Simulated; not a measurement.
Runs of the program on HfTe2. It takes space group P-3m1 (No. 164, trigonal). Conventional cell: a = 3.992 Å, b = 3.992 Å, c = 7.032 Å, α = 90.00°, β = 90.00°, γ = 120.00°. Hf (site symmetry -3m) has 6 Te at 2.89 Å as nearest neighbours. Te (site symmetry 3m) has 3 Hf at 2.89 Å as nearest neighbours. The cell is a database's computed one.

```tsv
task	level	potentials or basis	spin	cutoff (eV)	points for each segment of the path	gap on the mesh (eV)	pressure (GPa)	V0 of scaled cells (Å³/atom)	B0 (GPa)	largest force (eV/Å)
equation of state	revPBE+D3(BJ)	built-in PAW	off	420	-	-	-	31.33	63	-
equation of state	PBE	built-in PAW earlier set	off	640	-	-	-	(b)	58	-
band structure	PBE	built-in PAW	SOC, no magnetisation	420	14	none	0.7	-	-	0.21
band structure	BPBE	built-in PAW	off	420	14	none	(a)	-	-	(c)
equation of state	PBEsol	PseudoDojo PBEsol stringent	off	1796	-	-	-	31.28	63	-
```

Alike in all rows: cell as given; k mesh 8 × 8 × 4; smearing fermi-dirac 0.05 eV.

Fill in the values left out.

(a) 0.6; (b) 32.75; (c) 0.19.

Caveats: the cell was scaled at fixed shape and fractional positions, which overstates the stiffness of a crystal with free parameters, most of all of layers and chains (some runs); this functional lacks dispersion, which binds the layers, so the pressure and a relaxed spacing across them are unreliable (some runs); the potentials were made for another functional, which shifts forces and pressure (some runs); spin-orbit coupling is left out, which moves the levels of the heavy elements (some runs); the PAW data sets come from PBE, with cores solved anew for the run's functional, which leaves a small shift of forces and pressure (some runs).

A k mesh can miss the band edges, and rows without SOC leave out spin-orbit coupling on Hf, Te.

A gap of «none» marks a metal or a gap under the smearing width.

Wall-clock times with 3 atoms in the input: BPBE band structure, 14 s; revPBE+D3(BJ) equation of state, 30 s; PBE equation of state, 65 s; PBE band structure with spin-orbit coupling, 1.8 min; PBEsol equation of state, 4.5 min. They ran on 2 threads of Arm Neoverse V1. Each time covers all that its run computed. The hosts were shared with other jobs. The program was a development build.
